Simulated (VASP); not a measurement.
The system is TlCoF3.

```
Tl Co F
1.0
     4.20032    0.00000    0.00000
     0.00000    4.20032    0.00000
     0.00000    0.00000    4.20032
Tl Co F
1 1 3
Direct
  0.00000 0.00000 0.00000
  0.50000 0.50000 0.50000
  0.50000 0.50000 0.00000
  0.50000 0.00000 0.50000
  0.00000 0.50000 0.50000
```

The cell comes from a database or a generator and needn't be the stable form of this composition.

Base run:

```yaml
Program: VASP 6.6.1
Functional: PBE
Potentials_or_basis: VASP PAW PBE potentials, release 64 (Tl_d, Co, F)
Cutoff: 520 eV
k_mesh: 6 × 6 × 6
Occupations: fermi-dirac, width 0.05 eV
Spin: collinear spin, ferromagnetic start
Starting_moments: "[0.0, 2.0, 0.0, 0.0, 0.0] μB"
```

Its results: pressure -1.1 GPa; net moment 3.00 μB per cell; site moments Tl -0.00; Co +2.71; F +0.08 μB.

Question: The run is repeated on the same cell with these changes: functional from PBE to PBEsol; further incar settings from ALGO = Fast; EDIFF = 1e-06 to ALGO = Fast; EDIFF = 1e-07. What comes out?

Answer: Pressure -5.8 GPa; net moment 3.00 μB per cell; site moments Tl -0.00; Co +2.70; F +0.09 μB.

Caveats: a cell with one magnetic atom can't hold antiferromagnetic order, which such compounds often take; the PAW data sets were made with another functional, which shifts forces and pressure a little (some runs).

Wall time of the runs with 5 atoms in the input: PBEsol band structure, 2.5 min; PBE band structure, 2.8 min. They ran on one MPI rank of Intel Xeon Platinum 8375C (Ice Lake). Launch command: `mpirun -np 1 vasp_std > vasp.out`. Each time covers all that its run computed. The hosts were shared with other jobs.
